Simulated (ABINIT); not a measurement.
The system is PtS.

```xyz
4
Lattice="3.4945 0.0000 0.0000 0.0000 3.4945 0.0000 0.0000 0.0000 6.1163" Properties=species:S:1:pos:R:3 pbc="T T T"
Pt    0.0000    1.7472    0.0000
Pt    1.7472    0.0000    3.0581
S     0.0000    0.0000    1.5291
S     0.0000    0.0000    4.5872
```

The cell comes from a database or a generator and needn't be the stable form of this composition.

| Item | Value |
| --- | --- |
| Program | ABINIT 10.8.3 (patched build) |
| Task | relaxation of cell and atoms |
| Functional | LDA |
| Potentials or basis | JTH PAW LDA v2.0 |
| Cutoff | 544 eV |
| k mesh | 8 × 8 × 5 |
| Occupations | fermi-dirac, width 0.05 eV |
| Spin | no spin polarisation |

At the start: pressure -5.2 GPa; volume 18.67 Å³/atom.

Q: How do energy, volume and symmetry change on relaxing?

A: Over 8 steps the energy falls by 10.4 meV/atom and the volume is 18.04 Å³/atom (-3.4 %); space group P4_2/mmc (No. 131, to 0.05 Å).

Step by step:
| step | energy change (eV) | largest force (eV/Å) | pressure (GPa) | volume (Å³) |
| --- | --- | --- | --- | --- |
| 1 | 0.0000 | 0.0000 | -5.23 | 74.69 |
| 2 | -0.0304 | 0.0000 | -2.77 | 73.50 |
| 3 | -0.0410 | 0.0000 | 0.12 | 72.23 |
| 4 | -0.0412 | 0.0000 | -0.03 | 72.28 |
| 5 | -0.0416 | 0.0000 | -0.20 | 72.30 |
| 6 | -0.0418 | 0.0000 | -0.16 | 72.24 |
| 7 | -0.0418 | 0.0000 | -0.04 | 72.17 |
| 8 | -0.0418 | 0.0000 | 0.00 | 72.15 |

Final structure:
```
Pt S
1.0
     3.44979    0.00000    0.00000
     0.00000    3.44979    0.00000
     0.00000    0.00000    6.06285
Pt S
2 2
Direct
  0.00000 0.50000 0.00000
  0.50000 0.00000 0.50000
  0.00000 0.00000 0.25000
  0.00000 0.00000 0.75000
```

Caveat: the atomic spheres overlap.

A run of the LDA cell relaxation behind this (4 atoms in its input) took 11 min on one thread of Arm Neoverse V1. Launch command: `abinit run.abi > log 2>&1`. The host was shared, so the time is rough.
